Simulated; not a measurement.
Input and command of a calculation (plane waves; scalar-relativistic PAW potentials unless the input names others):

```yaml
crystal:
  lattice:
    - [0.0, 3.1538291374, 3.1538291374]
    - [3.1538291374, 0.0, 3.1538291374]
    - [3.1538291374, 3.1538291374, 0.0]
  atoms:
    - { symbol: INx, position: [0.0, 0.0, 0.0] }
    - { symbol: As, position: [0.25, 0.25, 0.25] }
basis:
  ecutwfc: 420
kpoints:
  mp_grid: { grid: [12, 12, 12] }
hamiltonian:
  xc: pbe
scf:
  occupations: { method: gaussian, width: 0.1 }
  max_iter: 80
output:
  forces: true
  eigenvalues: true
  stress: true
```

```bash
dft run input.yaml --threads 1 --pin off --max-ram 2560MiB --backend cpu --events-out ev --progress --plain --runs-dir out
```

Task: What will the program do with this input?

Result: The program refuses it, because of an unknown element (crystal.atoms[0].symbol: "In" → "INx"). With the sound run's settings it is accepted.

Abridged log:
```
Error: YAML parse error: error: line 7 column 17: `INx` is not an element symbol (H … Og, case-exact)
 --> <input>:7:17
  |
5 |     - [3.1538291374, 3.1538291374, 0.0]
6 |   atoms:
7 |     - { symbol: INx, position: [0.0, 0.0, 0.0] }
  |                 ^ `INx` is not an element symbol (H … Og, case-exact)
8 |     - { symbol: As, position: [0.25, 0.25, 0.25] }
9 | basis:
  |
```